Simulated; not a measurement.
**A relaxed cell of Cu$_{2}$WS$_{4}$ against its rivals**

Atoms and cell were relaxed at zero pressure (22.6 % in volume from the start). The relaxed cell:

```yaml
crystal:
  lattice:
    - [0.00000, 5.46593, 0.00000]
    - [5.46593, 0.00000, 0.00000]
    - [2.73296, 2.73296, -5.94112]
  atoms:
    - { symbol: W, position: [0.00000, 0.00000, 0.00000] }
    - { symbol: Cu, position: [0.00000, 0.50000, 0.00000] }
    - { symbol: Cu, position: [0.50000, 0.00000, 0.00000] }
    - { symbol: S, position: [0.34629, 0.34629, 0.78119] }
    - { symbol: S, position: [0.65371, 0.12749, 0.21881] }
    - { symbol: S, position: [0.87251, 0.87251, 0.78119] }
    - { symbol: S, position: [0.12749, 0.65371, 0.21881] }
```

Space group I-42m (No. 121); conventional cell a = 5.466 Å, b = 5.466 Å, c = 11.882 Å, α = 90.00°, β = 90.00°, γ = 90.00°.

Computed with plane-wave PAW DFT: PBE, 420 eV cutoff, 6×6×6 Γ-centred mesh, gaussian occupations of width 0.069 eV. Spin: none; no U, no spin-orbit coupling.

What is its formation energy?

-0.472 eV an atom at 0 K against the elements' lowest computed crystals and the free molecules of gases, with no empirical correction.

Is it stable against splitting into other phases?

Among the phases that we computed and relaxed alike, the lowest mixture with other formulas is 57 % CuS + 43 % WS2 (shares of atoms). The cell lies 0 meV an atom below it, too near to call.

The start was: a database entry at a slightly scaled volume.

Caveats: differences under 20 meV an atom lie within the error of meshes and cutoff; the relaxation keeps the start's symmetry, so a distorted cell may lie lower; no dispersion correction, which matters between weakly bound layers; no spin-orbit coupling, which can move compounds of heavy elements by tens of meV.

The run behind this (7 atoms in its input) needed 3.2 min of wall time on 2 threads of Arm Neoverse V1. The command was `dft run input.yaml --threads 2 --pin off --max-ram 3584MiB --backend cpu --events-out ev --progress --plain --runs-dir out`. The host was shared, and the program was a development build.
